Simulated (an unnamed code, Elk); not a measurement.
# Equation of state of Hf under LDA

The structure is cubic, space group Fm-3m (No. 225). The conventional cell has a = 4.440 Å, b = 4.440 Å, c = 4.440 Å, α = 90.00°, β = 90.00°, γ = 90.00°. Hf (site symmetry m-3m) is surrounded by 12 Hf at 3.14 Å.

This isn't the form of Hf at room conditions, which is hcp.

The cell was scaled at fixed shape and fractions and run with Elk, all-electron APW+lo, large basis; LDA, k mesh 10 × 10 × 10 on the cell of 1 atom, fermi-dirac occupations of 0.05 eV, no spin polarisation, no spin-orbit coupling. Energies are those that the program minimises, any entropy of the smearing included. For a metal such a mesh isn't converged to the digits shown.

```csv
V (Å³/atom),energy over the lowest row (meV/atom)
20.5692,0.00
21.0068,0.35
21.4445,?
21.8821,20.22
22.3197,38.51
22.7574,61.73
23.1950,89.35
```

Task: Fit the third-order Birch-Murnaghan form, give V0, B0 and B′, and predict the energy left open.

Result: With y = (V0/V)^(2/3), E = E0 + (9 V0 B0/16) [(y - 1)³ B′ + (y - 1)² (6 - 4y)]. Least squares through the rows shown give V0 = 20.7638 Å³/atom, E0 = -0.70 meV, B0 = 120.9 GPa (1 eV/Å³ = 160.218 GPa) and B′ = 3.76, with a largest miss of 0.03 meV. At V = 21.4445 the form with these constants gives 7.30 meV; the run gave 7.24 meV an atom. Other set-ups at this level, from all their volumes (Å³/atom, GPa): unnamed code, all-electron LAPW, scalar-relativistic: V0 20.772, B0 120.9.

Wall-clock: LDA equation of state in the unnamed code, 37 s on one thread, on AMD EPYC 7R13 (Zen 3). Time covers all that its run computed. The hosts were shared, and the unnamed code was a development build.
